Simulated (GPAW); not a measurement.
TaSe2: relaxation of cell and atoms with PBE

The system is TaSe2.

```xyz
3
Lattice="3.5098 0.0000 0.0000 -1.7549 3.0396 0.0000 0.0000 0.0000 6.5996" Properties=species:S:1:pos:R:3 pbc="T T T"
Ta    0.0000    0.0000    0.0000
Se    0.0000    2.0264    1.6275
Se    1.7549    1.0132    4.9721
```

The cell is a database's computed one.

```yaml
Program: GPAW 26.7.0
Task: relaxation of cell and atoms
Functional: PBE
Potentials_or_basis: GPAW PAW data sets (gpaw-data 1.2.1)
Cutoff: 600 eV
Basis: pw
k_mesh: 9 × 9 × 4
Occupations: fermi-dirac, width 0.05 eV
Spin: no spin polarisation
Maxiter: 150
Optimizer: BFGS
Fmax: 0.01 eV/Å
Max_steps: 100
Convergence: density=1e-05 forces=0.0001
```

| Quantity | Value |
| --- | --- |
| Relaxed volume | 24.17 Å³/atom |
| Relaxed cell | a = 3.495 Å, b = 3.495 Å, c = 6.855 Å, α = 90.00°, β = 90.00°, γ = 120.00° |
| Space group after relaxing (to 0.05 Å) | P-3m1 (No. 164) |
| Energy gained by relaxing | 4.1 meV/atom |
| Ionic steps | 14 |
| Pressure after relaxing | 0.0 GPa |
| Largest force after relaxing | 0.003 eV/Å |
| Band gap on the k mesh | none (metal or under the smearing width) |

Forces on the atoms (eV/Å):
```
Ta   0.000  0.000  0.000
Se   0.000  0.000  0.003
Se   0.000  0.000 -0.003
```

The path:
```tsv
step	energy change (eV)	largest force (eV/Å)	pressure (GPa)	volume (Å³)
1	0.0000	0.3292	1.41	70.41
2	-0.0049	0.2107	0.78	70.62
3	-0.0087	0.0005	-0.30	70.95
4	-0.0091	0.0121	-0.32	70.93
5	-0.0106	0.0504	-0.19	70.64
6	-0.0109	0.0328	0.00	70.52
7	-0.0109	0.0178	0.10	70.48
8	-0.0109	0.0094	0.15	70.48
9	-0.0110	0.0105	0.25	70.54
10	-0.0112	0.0327	0.36	70.72
11	-0.0116	0.0517	0.41	71.18
12	-0.0120	0.0466	0.31	71.84
13	-0.0122	0.0190	0.11	72.37
14	-0.0122	0.0033	0.02	72.50
```

Final structure:
```xyz
3
Lattice="3.4946 0.0000 0.0000 -1.7473 3.0264 0.0000 0.0000 0.0000 6.8550" Properties=species:S:1:pos:R:3 pbc="T T T"
Ta    0.0000    0.0000    0.0000
Se    0.0000    2.0176    1.6600
Se    1.7473    1.0088    5.1950
```

Levels at points of the mesh, in eV from the Fermi level:
| k point | band 10 | band 11 | band 12 | band 13 | band 14 | band 15 | band 16 | band 17 |
| --- | --- | --- | --- | --- | --- | --- | --- | --- |
| (0.00, 0.00, 0.00) | -1.55 | -0.11 | -0.04 | -0.04 | 0.23 | 0.23 | 3.86 | 3.86 |
| (0.00, 0.00, 0.50) | -3.01 | -0.10 | -0.10 | 0.23 | 0.23 | 0.59 | 4.01 | 4.01 |

Wall time 5 min on 1 thread of Intel(R) Xeon(R) Platinum 8488C (Sapphire Rapids), on a shared host, peak memory 0.35 GiB.

Caveat: the real-space grid changes only in steps as the cell moves; this functional lacks dispersion, which binds the layers, so the pressure and a relaxed spacing across them are unreliable. The run has no spin-orbit coupling, so splittings on Ta are missing.
